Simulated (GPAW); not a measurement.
BaTiO3:

```
CELL_PARAMETERS angstrom
3.99980 0.00000 0.00000
0.00000 3.99980 0.00000
0.00000 0.00000 4.01800
ATOMIC_POSITIONS crystal
Ba 0.00000 0.00000 0.00000
Ti 0.50000 0.50000 0.49000
O 0.00000 0.50000 0.51700
O 0.50000 0.00000 0.51700
O 0.50000 0.50000 0.01900
```

* Program: GPAW 26.7.0
* Task: relaxation of cell and atoms
* Functional: PBE
* Potentials or basis: GPAW PAW data sets (gpaw-data 1.2.1)
* Cutoff: 800 eV
* Basis: pw
* k mesh: 4 × 4 × 4
* Occupations: fermi-dirac, width 0.05 eV
* Spin: no spin polarisation

At the start: pressure 3.8 GPa; volume 12.86 Å³/atom.

Problem. Where does the relaxation end?

Solution. Over 16 steps the energy falls by 11.8 meV/atom and the volume is 13.46 Å³/atom (+4.7 %); space group P4mm (No. 99, to 0.05 Å).

Step by step:
```csv
step,energy change (eV),largest force (eV/Å),pressure (GPa),volume (Å³)
1,0.0000,0.2807,3.78,64.28
2,-0.0058,0.2517,3.42,64.45
3,-0.0352,0.0988,0.36,66.14
4,-0.0366,0.0913,0.16,66.24
5,-0.0442,0.1364,-1.14,66.92
6,-0.0461,0.1865,-1.24,67.01
7,-0.0510,0.2303,-1.03,67.12
8,-0.0543,0.1471,-0.45,67.13
9,-0.0563,0.1312,0.14,67.05
10,-0.0573,0.0962,0.36,67.02
11,-0.0581,0.0705,0.29,67.08
12,-0.0586,0.0528,0.08,67.19
13,-0.0590,0.0428,-0.10,67.30
14,-0.0591,0.0348,-0.15,67.35
15,-0.0592,0.0217,-0.13,67.35
16,-0.0591,0.0113,-0.06,67.31
```

Final structure:
```
Ba Ti O
1.0
     3.99353    0.00000    0.00000
     0.00000    3.99353    0.00000
     0.00000    0.00000    4.22064
Ba Ti O
1 1 3
Direct
  0.00000 0.00000 0.98936
  0.50000 0.50000 0.47178
  0.00000 0.50000 0.52052
  0.50000 0.00000 0.52052
  0.50000 0.50000 0.04114
```

Caveat: the k mesh is coarse; the real-space grid changes only in steps as the cell moves.

Time and hardware: the PBE cell relaxation behind this (5 atoms in its input) took 8.2 min (wall time) on one thread of AMD EPYC 7R13 (Zen 3). The host was shared with other jobs.
